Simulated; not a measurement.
**How fast does Ru move in Ti?**

Method: DFT PBE, scalar-relativistic, plane waves, PAW. (420 eV cutoff, 4×4×4 k-mesh, shifted by half a step, Gaussian smearing of 0.10 eV, no spin polarisation)

Host crystal, relaxed:

```
Ti
1.0
     4.57954    0.00000    0.00000
    -2.28977    3.96599    0.00000
     0.00000    0.00000    2.83217
Ti
3
Direct
  0.00000 0.00000 0.00000
  0.33333 0.66667 0.50000
  0.66667 0.33333 0.50000
```

In a supercell of 18 host sites, Ru trades places with a neighbouring Ti vacancy, moving 3.58 Å. Climbing-image nudged elastic band at fixed cell; the order of the saddle wasn't checked, and the small cell leaves errors of about a tenth of an eV.

```tsv
image	path (Å)	E − E(0) (eV)
0	0.00	0.000
1	0.60	0.114
2	1.20	0.747
3	1.80	1.453
4	2.40	0.747
5	3.00	0.114
6	3.60	0.000
```

Task: What are the barriers forward and back, and what attempt frequency does the shape suggest?

Result: Forward 1.45 eV, back 1.45 eV, the ends being level. For a sinusoidal profile E_b sin²(πx/l), with the Ru atom alone moving, ν = (1/l)√(E_b/2m) = 2.3×10¹² s⁻¹, within an order of magnitude of the customary 10¹³ s⁻¹; a true prefactor needs the vibrations at the minimum and at the saddle.

Task: With ν = 10¹³ s⁻¹, how often does the exchange happen at 300, 600 and 1000 K once atom and vacancy are neighbours, taking the host as solid throughout? Does that give the diffusivity?

Result: k = ν exp(−E_b/k_BT):
```
T (K) k (1/s) wait (s)
  300  3.9×10⁻¹²  2.5×10¹¹
  600        6.3      0.16
 1000    4.8×10⁵  2.1×10⁻⁶
```

No. The atom can jump only when a vacancy is beside it, so where vacancies are thermal the activation energy of diffusion adds the vacancy's formation energy less any binding to Ru; where doping, quenching or off-stoichiometry fixes their number, it doesn't. And repeated exchanges only swap the two back and forth: Ru gets on when the vacancy moves round it by other jumps, which the correlation factor counts. An error of 0.1 eV in the barrier changes k by a factor of 48 at 300 K and 3.2 at 1000 K.

Cost: 1 run of about 68 core-minutes, on Arm Neoverse V1 (shared hosts).